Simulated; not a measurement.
MnSe, relaxation

The input file (plane waves):

```yaml
crystal:
  lattice:
    - [2.75862696, 2.75862696, 5.51725393]
    - [-2.75862696, 2.75862696, 0.0]
    - [2.75862696, 2.75862696, 0.0]
  atoms:
    - { symbol: Mn, position: [0.0, 0.0, 0.0] }
    - { symbol: Mn, position: [0.5, 0.5, 0.0] }
    - { symbol: Se, position: [0.0, 0.5, 0.5] }
    - { symbol: Se, position: [0.5, 0.0, 0.5] }
  symmetry: { detect: false, time_reversal: true }
kpoints:
  mp_grid: { grid: [6, 6, 6], shift: [0, 0, 0] }
magnetization:
  spin_polarized: true
scf:
  occupations: { method: cold, width: 0.0159 }
  lower_state_search: "off"
hamiltonian:
  pseudopotentials: { kind: paw }
  xc: pbe
basis:
  ecutwfc: 420
  fft_grid_basis: typed
relax:
  max_steps: 60
  cell: { p_target: 0.0 }
  f_tol: 0.03
output:
  forces: true
  stress: true
  eigenvalues: true
  bader: true
  populations: true
  elf: true
  write_potential: true
  volumetric_format: npy
  dos:
    e_range: [-12, 8]
    de: 0.05
    projected: { site_lists: { Mn: [Mn], Se: [Se] } }
  write_density: true
checkpoint:
  read: saved_state
```

Run with:

```bash
dft run input.yaml --threads 2 --pin off --max-ram 4096MiB --backend cpu --events-out ev --progress --plain --runs-dir out
```

Origin of the cell: a database entry, scaled a little.

The saved state is a converged single point of the same cell. Its moments changed on the way.

The program first moved the atoms by about 0.01 Å at random, to leave a saddle point that the symmetry would hold.

Steps («new basis» is an SCF on plane waves selected anew at the same cell):

```json
{"step": "1", "ΔF (meV/atom)": "0.0", "max force component (eV/Å)": "0.025", "P (GPa)": "-3.15", "volume (Å³)": "83.97", "SCF iterations": "8", "step was": "accepted"}
{"step": "2", "ΔF (meV/atom)": "-12.6", "max force component (eV/Å)": "0.017", "P (GPa)": "0.63", "volume (Å³)": "77.97", "SCF iterations": "20", "step was": "accepted"}
{"step": "3", "ΔF (meV/atom)": "-13.1", "max force component (eV/Å)": "0.008", "P (GPa)": "-0.13", "volume (Å³)": "78.88", "SCF iterations": "10", "step was": "accepted"}
{"step": "4", "ΔF (meV/atom)": "-13.2", "max force component (eV/Å)": "0.010", "P (GPa)": "-0.03", "volume (Å³)": "78.76", "SCF iterations": "9", "step was": "accepted"}
{"step": "5", "ΔF (meV/atom)": "-13.2", "max force component (eV/Å)": "0.020", "P (GPa)": "0.01", "volume (Å³)": "78.71", "SCF iterations": "11", "step was": "accepted"}
{"step": "6", "ΔF (meV/atom)": "-13.5", "max force component (eV/Å)": "0.075", "P (GPa)": "0.09", "volume (Å³)": "78.57", "SCF iterations": "20", "step was": "accepted"}
{"step": "7", "ΔF (meV/atom)": "-15.1", "max force component (eV/Å)": "0.161", "P (GPa)": "-0.18", "volume (Å³)": "78.33", "SCF iterations": "16", "step was": "accepted"}
{"step": "8", "ΔF (meV/atom)": "-30.1", "max force component (eV/Å)": "0.400", "P (GPa)": "-0.12", "volume (Å³)": "77.17", "SCF iterations": "17", "step was": "accepted"}
{"step": "9", "ΔF (meV/atom)": "-54.4", "max force component (eV/Å)": "0.613", "P (GPa)": "-0.73", "volume (Å³)": "76.19", "SCF iterations": "15", "step was": "accepted"}
{"step": "10", "ΔF (meV/atom)": "-48.0", "max force component (eV/Å)": "1.182", "P (GPa)": "5.02", "volume (Å³)": "73.89", "SCF iterations": "15", "step was": "rejected"}
{"step": "11", "ΔF (meV/atom)": "-74.6", "max force component (eV/Å)": "0.222", "P (GPa)": "0.43", "volume (Å³)": "76.63", "SCF iterations": "22", "step was": "accepted"}
{"step": "12", "ΔF (meV/atom)": "-83.1", "max force component (eV/Å)": "0.126", "P (GPa)": "0.57", "volume (Å³)": "77.18", "SCF iterations": "13", "step was": "accepted"}
{"step": "13", "ΔF (meV/atom)": "-89.2", "max force component (eV/Å)": "0.050", "P (GPa)": "0.31", "volume (Å³)": "78.85", "SCF iterations": "13", "step was": "accepted"}
{"step": "14", "ΔF (meV/atom)": "-90.8", "max force component (eV/Å)": "0.009", "P (GPa)": "0.02", "volume (Å³)": "80.77", "SCF iterations": "13", "step was": "accepted"}
{"step": "15", "ΔF (meV/atom)": "-90.9", "max force component (eV/Å)": "0.002", "P (GPa)": "0.01", "volume (Å³)": "81.02", "SCF iterations": "11", "step was": "accepted"}
{"step": "16", "ΔF (meV/atom)": "-93.1", "max force component (eV/Å)": "0.004", "P (GPa)": "0.23", "volume (Å³)": "81.02", "SCF iterations": "12", "step was": "new basis"}
{"step": "17", "ΔF (meV/atom)": "-94.3", "max force component (eV/Å)": "0.012", "P (GPa)": "0.23", "volume (Å³)": "82.32", "SCF iterations": "10", "step was": "accepted"}
{"step": "18", "ΔF (meV/atom)": "-95.0", "max force component (eV/Å)": "0.019", "P (GPa)": "-0.11", "volume (Å³)": "85.42", "SCF iterations": "14", "step was": "accepted"}
{"step": "19", "ΔF (meV/atom)": "-95.2", "max force component (eV/Å)": "0.005", "P (GPa)": "0.06", "volume (Å³)": "85.88", "SCF iterations": "11", "step was": "accepted"}
{"step": "20", "ΔF (meV/atom)": "-95.2", "max force component (eV/Å)": "0.002", "P (GPa)": "0.00", "volume (Å³)": "86.06", "SCF iterations": "8", "step was": "accepted"}
{"step": "21", "ΔF (meV/atom)": "-95.5", "max force component (eV/Å)": "0.001", "P (GPa)": "0.02", "volume (Å³)": "86.06", "SCF iterations": "18", "step was": "new basis"}
```

Step 1, with forces in eV/Å:

```xyz
4
Lattice="2.759 2.759 5.517 -2.759 2.759 0.000 2.759 2.759 0.000" Properties=species:S:1:pos:R:3:forces:R:3 pbc="T T T" step=1
Mn    0.001   -0.010   -0.002   -0.007    0.016    0.003
Mn    0.002    2.767    2.763    0.001    0.000   -0.001
Se   -0.004    2.767    0.004    0.011   -0.025    0.013
Se    2.760    2.765    2.766   -0.005    0.009   -0.015
```

Step 2, with forces in eV/Å:

```xyz
4
Lattice="2.690 2.690 5.389 -2.690 2.690 0.000 2.690 2.690 0.000" Properties=species:S:1:pos:R:3:forces:R:3 pbc="T T T" step=2
Mn    0.002   -0.011   -0.004   -0.001    0.002   -0.008
Mn    0.000    2.704    2.702   -0.004    0.013    0.014
Se    0.000    2.686    0.009    0.001   -0.002   -0.017
Se    2.688    2.704    2.695    0.005   -0.013    0.011
```

Step 3, with forces in eV/Å:

```xyz
4
Lattice="2.698 2.698 5.419 -2.698 2.698 0.000 2.698 2.698 0.000" Properties=species:S:1:pos:R:3:forces:R:3 pbc="T T T" step=3
Mn    0.001   -0.011   -0.005   -0.002    0.004   -0.003
Mn   -0.001    2.713    2.718   -0.002    0.007    0.008
Se    0.000    2.694    0.007    0.002   -0.005   -0.002
Se    2.697    2.710    2.712    0.002   -0.006   -0.003
```

Step 5, with forces in eV/Å:

```xyz
4
Lattice="2.692 2.692 5.430 -2.692 2.692 0.000 2.692 2.692 0.000" Properties=species:S:1:pos:R:3:forces:R:3 pbc="T T T" step=5
Mn    0.001   -0.011   -0.012    0.000   -0.001   -0.017
Mn   -0.001    2.710    2.732    0.000    0.001    0.020
Se    0.001    2.686    0.012    0.000    0.001   -0.012
Se    2.691    2.705    2.711    0.000   -0.001    0.010
```

Step 6, with forces in eV/Å:

```xyz
4
Lattice="2.685 2.685 5.449 -2.685 2.685 0.000 2.685 2.685 0.000" Properties=species:S:1:pos:R:3:forces:R:3 pbc="T T T" step=6
Mn    0.000   -0.013   -0.048    0.004   -0.010   -0.075
Mn   -0.002    2.710    2.780    0.004   -0.010    0.073
Se    0.002    2.674    0.032   -0.004    0.012   -0.057
Se    2.685    2.698    2.697   -0.004    0.008    0.059
```

Step 7, with forces in eV/Å:

```xyz
4
Lattice="2.674 2.673 5.475 -2.674 2.674 -0.001 2.674 2.674 0.000" Properties=species:S:1:pos:R:3:forces:R:3 pbc="T T T" step=7
Mn    0.000   -0.015   -0.111    0.009   -0.021   -0.161
Mn   -0.004    2.707    2.861    0.009   -0.031    0.160
Se    0.003    2.657    0.064   -0.010    0.025   -0.139
Se    2.675    2.687    2.673   -0.009    0.026    0.140
```

Step 8, with forces in eV/Å:

```xyz
4
Lattice="2.630 2.626 5.579 -2.629 2.630 -0.002 2.629 2.630 -0.002" Properties=species:S:1:pos:R:3:forces:R:3 pbc="T T T" step=8
Mn   -0.003   -0.019   -0.289    0.030   -0.053   -0.400
Mn   -0.009    2.686    3.105    0.031   -0.118    0.366
Se    0.008    2.593    0.138   -0.033    0.089   -0.358
Se    2.634    2.639    2.634   -0.028    0.082    0.392
```

Step 9, with forces in eV/Å:

```xyz
4
Lattice="2.583 2.575 5.711 -2.581 2.582 -0.004 2.582 2.582 -0.004" Properties=species:S:1:pos:R:3:forces:R:3 pbc="T T T" step=9
Mn   -0.005   -0.017   -0.487    0.038   -0.036   -0.337
Mn   -0.012    2.647    3.378    0.044   -0.181    0.159
Se    0.012    2.536    0.169   -0.047    0.122   -0.435
Se    2.587    2.585    2.657   -0.034    0.095    0.613
```

Step 11, with forces in eV/Å:

```xyz
4
Lattice="2.560 2.560 5.848 -2.560 2.559 0.000 2.561 2.560 0.000" Properties=species:S:1:pos:R:3:forces:R:3 pbc="T T T" step=11
Mn   -0.003    0.006   -0.554    0.022   -0.032   -0.222
Mn   -0.004    2.578    3.493    0.020   -0.079    0.148
Se    0.005    2.553    0.113   -0.023    0.038   -0.044
Se    2.563    2.553    2.809   -0.019    0.073    0.118
```

Step 12, with forces in eV/Å:

```xyz
4
Lattice="2.540 2.543 5.984 -2.541 2.539 0.003 2.541 2.539 0.002" Properties=species:S:1:pos:R:3:forces:R:3 pbc="T T T" step=12
Mn   -0.001    0.009   -0.666    0.005   -0.017    0.126
Mn    0.000    2.541    3.660   -0.001    0.008   -0.036
Se    0.000    2.545    0.108   -0.003    0.002   -0.018
Se    2.541    2.540    2.902   -0.001    0.008   -0.072
```

Step 13, with forces in eV/Å:

```xyz
4
Lattice="2.524 2.525 6.190 -2.524 2.524 0.001 2.524 2.523 0.001" Properties=species:S:1:pos:R:3:forces:R:3 pbc="T T T" step=13
Mn    0.000    0.005   -0.727    0.002   -0.005    0.050
Mn    0.000    2.526    3.828    0.000    0.003   -0.020
Se    0.000    2.528    0.071   -0.001    0.000   -0.041
Se    2.524    2.526    3.035    0.000    0.003    0.011
```

Step 16, with forces in eV/Å:

```xyz
4
Lattice="2.522 2.522 6.371 -2.522 2.522 0.000 2.522 2.522 0.000" Properties=species:S:1:pos:R:3:forces:R:3 pbc="T T T" step=16
Mn    0.000    0.003   -0.769    0.000    0.000   -0.004
Mn    0.000    2.525    3.963    0.000    0.000    0.003
Se    0.000    2.525    0.025    0.000    0.000   -0.002
Se    2.522    2.525    3.168    0.000    0.000    0.002
```

Step 17, with forces in eV/Å:

```xyz
4
Lattice="2.516 2.516 6.502 -2.516 2.516 0.000 2.516 2.516 0.000" Properties=species:S:1:pos:R:3:forces:R:3 pbc="T T T" step=17
Mn    0.000    0.003   -0.811    0.000    0.000    0.012
Mn    0.000    2.519    4.069    0.000    0.000   -0.012
Se    0.000    2.519   -0.002    0.000    0.000    0.000
Se    2.516    2.519    3.260    0.000    0.000    0.000
```

Step 18, with forces in eV/Å:

```xyz
4
Lattice="2.523 2.522 6.710 -2.523 2.523 0.000 2.523 2.523 0.000" Properties=species:S:1:pos:R:3:forces:R:3 pbc="T T T" step=18
Mn    0.000    0.004   -0.858    0.000    0.000    0.003
Mn    0.000    2.525    4.221    0.000    0.002   -0.003
Se    0.000    2.527   -0.057    0.000    0.000    0.019
Se    2.523    2.526    3.419    0.000   -0.001   -0.018
```

Step 21, with forces in eV/Å:

```xyz
4
Lattice="2.516 2.515 6.799 -2.516 2.516 0.000 2.516 2.516 0.000" Properties=species:S:1:pos:R:3:forces:R:3 pbc="T T T" step=21
Mn    0.000    0.003   -0.887    0.000    0.000    0.001
Mn    0.000    2.518    4.294    0.000    0.000   -0.001
Se    0.000    2.519   -0.073    0.000    0.000   -0.001
Se    2.516    2.518    3.480    0.000    0.000    0.001
```

```yaml
Free_energy_lowered_by: 95.5 meV/atom
Volume_change: 2.48 %
Final_pressure: 0.02 GPa
Relaxation_steps_listed: 21
Formation_energy_elements_under_the_same_functional_gases_as_molecules_uncorrected: -0.403 eV/atom
Site_moments_at_the_end_small_spheres_which_read_low: Mn1 -3.7, Mn2 +3.7 μB
Total_moment: 0.00 μB
```

Caveats: the k mesh is coarse if the cell is a metal; the magnetic state was chosen at the start cell and may not be the lowest after relaxing; the program displaced the start to leave a saddle point.

The run took 23 min on 2 threads of Arm Neoverse V2 (shared host), peak memory 0.88 GiB, from a saved density.
